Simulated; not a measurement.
# LaPtSi: a single-point run

Wanted: a converged single-point run for LaPtSi, and a check of what comes out. The structure is shown as the input types it.

Method: Kohn-Sham DFT, with the functional, basis and potentials that each input names.

3 further runs of the same task are left out: 1 that didn't finish, 2 set aside as unsound or not needed. Runs told in other sessions of the task aren't counted.

## (1) The starting structure

The structure is tetragonal, space group I4_1md (No. 109). Conventional cell: a = 4.282 Å, b = 4.282 Å, c = 14.647 Å, α = 90.00°, β = 90.00°, γ = 90.00°. La (site symmetry 2mm) is surrounded by 6 Pt at 3.19 to 3.29 Å and 6 Si at 3.24 to 3.29 Å. Pt (site symmetry 2mm) has 3 Si at 2.46 Å in its first shell of neighbours. Si (site symmetry 2mm) has 3 Pt at 2.46 Å and 6 La at 3.24 to 3.29 Å in its first shell of neighbours.

As a file:

```
La Pt Si
1.0
    -2.14079    2.14079    7.32334
     2.14079   -2.14079    7.32334
     2.14079    2.14079   -7.32334
La Pt Si
2 2 2
Direct
  0.07953 0.07953 0.00000
  0.82953 0.32953 0.50000
  0.66766 0.66766 0.00000
  0.41766 0.91766 0.50000
  0.49981 0.49981 0.00000
  0.24981 0.74981 0.50000
```

## (2) Input and run

File input.yaml:

```yaml
crystal:
  lattice:
    - [-2.140789603, 2.140789603, 7.3233387393]
    - [2.140789603, -2.140789603, 7.3233387393]
    - [2.140789603, 2.140789603, -7.3233387393]
  atoms:
    - { symbol: La, position: [0.0795276826, 0.0795276826, 0.0] }
    - { symbol: La, position: [0.8295276826, 0.3295276826, 0.5] }
    - { symbol: Pt, position: [0.6676578151, 0.6676578151, 0.0] }
    - { symbol: Pt, position: [0.4176578151, 0.9176578151, 0.5] }
    - { symbol: Si, position: [0.4998135023, 0.4998135023, 0.0] }
    - { symbol: Si, position: [0.2498135023, 0.7498135023, 0.5] }
basis:
  ecutwfc: 420
kpoints:
  mp_grid: { grid: [10, 10, 10] }
hamiltonian:
  xc: PBE-sol
scf:
  occupations: { method: gaussian, width: 0.05 }
  max_iter: 50
output:
  forces: true
  eigenvalues: true
  stress: true
```

The run is started by

```bash
> dft run input.yaml --threads 8 --pin off --max-ram 14336MiB --backend cpu --events-out ev --progress --plain --runs-dir out
```

The log of the run:

```text
Error: YAML parse error: error: line 18 column 7: hamiltonian.xc: unknown variant `PBE-sol`, expected one of `lda`, `lda-pw`, `pw92`, `pbe`, `pbesol`, `rpbe`, `revpbe`, `blyp`, `pbe0`, `revpbe0`, `b3lyp`, `b3lyp5`, `hse06`, `wpbeh`, `hiss`, `lc_wpbe`, `cam_b3lyp`, `hf`, `r2scan`, `r2scanh`, `r2scan0`, `r2scan50`
  --> <input>:18:7
   |
16 |   mp_grid: { grid: [10, 10, 10] }
17 | hamiltonian:
18 |   xc: PBE-sol
   |       ^ hamiltonian.xc: unknown variant `PBE-sol`, expected one of `lda`, `lda-pw`, `pw92`, `pbe`, `pbesol`, `rpbe`, `revpbe`, `blyp`, `pbe0`, `revpbe0`, `b3lyp`, `b3lyp5`, `hse06`, `wpbeh`, `hiss`, `lc_wpbe`, `cam_b3lyp`, `hf`, `r2scan`, `r2scanh`, `r2scan0`, `r2scan50`
19 | scf:
20 |   occupations: { method: gaussian, width: 0.05 }
   |
```

Wall time 0.02 s (8 threads of Arm Neoverse V2, shared host); peak memory 0.022 GiB.

## (3) Reading the log

The run ended at the input check. The line that matters: «line 18 column 7: hamiltonian.xc: unknown variant `PBE-sol`, expected one of `lda`, `lda-pw`, `pw92`, `pbe`, `pbesol`, `rpbe`, `revpbe`, `blyp`, ...»

The suspect setting: hamiltonian.xc is PBE-sol. The functional or method isn't one that the program knows by that name.

Remedy: pick a listed method.

## (4) Results

| quantity | value |
| --- | --- |
| ending | refused |
| cause | unknown functional or method |

Nothing from this run should be quoted.
